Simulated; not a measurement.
# Compressing HfZn2: a fit and a missing row

HfZn2, Fd-3m, a = 7.233 Å. The structure is a COD entry; whether it is the stable form wasn't checked. The program: PBEsol, PAW, 420 eV, Γ-centred 8×8×8 mesh on 6 atoms, Gaussian smearing 0.10 eV; no spin polarisation. Symmetry fixes shape and atoms, so the cell is only scaled; pressure is positive in compression.

| V (Å³/atom) | P (GPa) |
| --- | --- |
| 14.821 | 8.80 |
| 15.294 | ? |
| 15.767 | 0.00 |
| 16.240 | -3.45 |
| 16.713 | -6.38 |

Q: Take V0 = 15.767 Å³/atom, fit the third-order Birch–Murnaghan form to the other rows, and predict the missing pressure.

A: With the Eulerian strain f = ½[(V0/V)^(2/3) − 1] and y = P/[3f(1 + 2f)^(5/2)], the form is the line y = B0 + 1.5 B0 (B0′ − 4) f. Rows (f, y): 0.02106, 125.6; -0.00976, 123.8; -0.01905, 123.0. Means f = -0.002583, y = 124.13; Σ(Δf)² = 0.0008817, ΣΔfΔy = 0.05573; the slope is their ratio. y = 124.3 + 63.21 f GPa, so B0 = 124.3 GPa and B0′ = 4 + 2 × (63.21)/(3 × 124.3) = 4.34. At V = 15.294, f = 0.01026, y = 124.95 and P = 4.05 GPa. The run gave 4.05 GPa, the same to the digits shown.

Spin–orbit coupling is left out, which can shift energies with elements as heavy as these.

Wall-clock times with 6 atoms in the input, where recorded: PBEsol single point (4 runs), 12 to 15 s each; PBEsol cell relaxation, 71 s. They ran on one thread of Arm Neoverse V1. Each time covers all that its run computed. The hosts were shared, so the times are rough. The program was a development build.
